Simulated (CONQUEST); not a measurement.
# BAs under changes of volume

One of the cells (13.626 Å³/atom); the others are scaled copies at fixed shape and fractional positions:

```
As B
1.0
     3.37785    0.00000    0.00000
     0.00000    3.37785    0.00000
     0.00000    0.00000    4.77700
As B
2 2
Direct
  0.00000 0.50000 0.25000
  0.50000 0.00000 0.75000
  0.00000 0.00000 0.00000
  0.50000 0.50000 0.50000
```

| Item | Value |
| --- | --- |
| Program | CONQUEST 1.3 |
| Functional | PBE |
| Potentials or basis | PseudoDojo NC PBE, SZP, grid of 32 × 32 × 48 points |
| k mesh | 8 × 8 × 6 |
| Occupations | fermi-dirac, width 0.05 eV |
| Spin | no spin polarisation |

```tsv
volume (Å³/atom)	energy over the lowest point (meV/atom)	pressure (GPa)	gap on the mesh (eV)
12.809	111.01	21.6	1.37
13.081	77.61	17.5	1.39
13.354	?	?	?
13.626	30.78	10.2	1.42
13.899	15.81	7.4	1.44
14.171	5.62	4.5	1.45
14.444	0.00	2.1	1.47
```

**Question.** What does the run at 13.354 Å³/atom give?

**Answer.** Energy over the lowest point 50.96 meV/atom; pressure 13.7 GPa; gap on the mesh 1.41 eV.

Worked out: A Birch-Murnaghan fit of order 3 (a polynomial in V^(-2/3)) to the other rows has its minimum at 14.72 Å³/atom, just outside them, with B0 = V·E''(V) = 109 GPa and B' = 5.2. It gives 51.09 meV/atom at 13.354 Å³/atom, against the run's 50.96, and -dE/dV = 13.7 GPa, against 13.7. A straight line through the other rows of the gap, of slope 0.812 eV per unit of ln V, gives 1.40 eV, against the run's 1.41.

Energies are extrapolated to zero smearing.

Caveats: the atomic basis is small; the basis of atomic orbitals isn't converged, which shifts pressures, moduli and gaps; the run breaks the cell's symmetry a little (some runs).

A mesh can miss the band edges. Spin-orbit coupling on As is left out.

Time and hardware: 7 timed runs behind this (PBE equation of state) took 88 s to 1.9 min of wall time each (median 98 s), on one thread of Intel Xeon Platinum 8175M (Skylake/Cascade Lake). Launch command: `Conquest`. The hosts were shared with other jobs, which can slow a run.
